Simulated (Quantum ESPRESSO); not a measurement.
**AgAu under changes of volume**

One of the cells (17.408 Å³/atom); the others are scaled copies at fixed shape and fractional positions:

```
CELL_PARAMETERS angstrom
1.45759 0.84154 4.73064
-1.45759 0.84154 4.73064
0.00000 -1.68308 4.73064
ATOMIC_POSITIONS crystal
Au 0.50000 0.50000 0.50000
Ag 0.00000 0.00000 0.00000
```

The cell comes from a database or a generator and needn't be the stable form of this composition.

* Program: Quantum ESPRESSO 7.5
* Functional: PBE
* Potentials or basis: SSSP 1.3 efficiency PBE
* Cutoff: 816 eV
* Density cutoff: 3265 eV
* k mesh: 11 × 11 × 11
* Occupations: fermi-dirac, width 0.05 eV
* Spin: no spin polarisation

```tsv
volume (Å³/atom)	energy over the lowest point (meV/atom)	pressure (GPa)
16.364	?	?
16.712	26.94	8.6
17.060	11.71	5.4
17.408	3.00	2.6
17.756	0.00	0.1
18.104	2.00	-2.0
18.453	8.38	-3.9
```

Question: What does the run at 16.364 Å³/atom give?

Answer: Energy over the lowest point 49.64 meV/atom; pressure 12.3 GPa.

Worked out: A Birch-Murnaghan fit of order 3 (a polynomial in V^(-2/3)) to the other rows has its minimum at 17.78 Å³/atom with B0 = V·E''(V) = 116 GPa and B' = 5.9 at fixed shape and positions, which overstates the stiffness. It gives 49.62 meV/atom at 16.364 Å³/atom, against the run's 49.64, and -dE/dV = 12.3 GPa, against 12.3.

Energies are extrapolated to zero smearing.

Run times: 7 timed runs behind this (PBE single point; inputs of 2 atoms) needed 95 s to 1.8 min of wall time each (median 1.7 min), on 2 MPI ranks of Arm Neoverse V2. Launch command: `OMP_NUM_THREADS=1 mpirun -n 2 pw.x -nk 2 -in pw.in > pw.out`. The hosts were shared with other jobs.
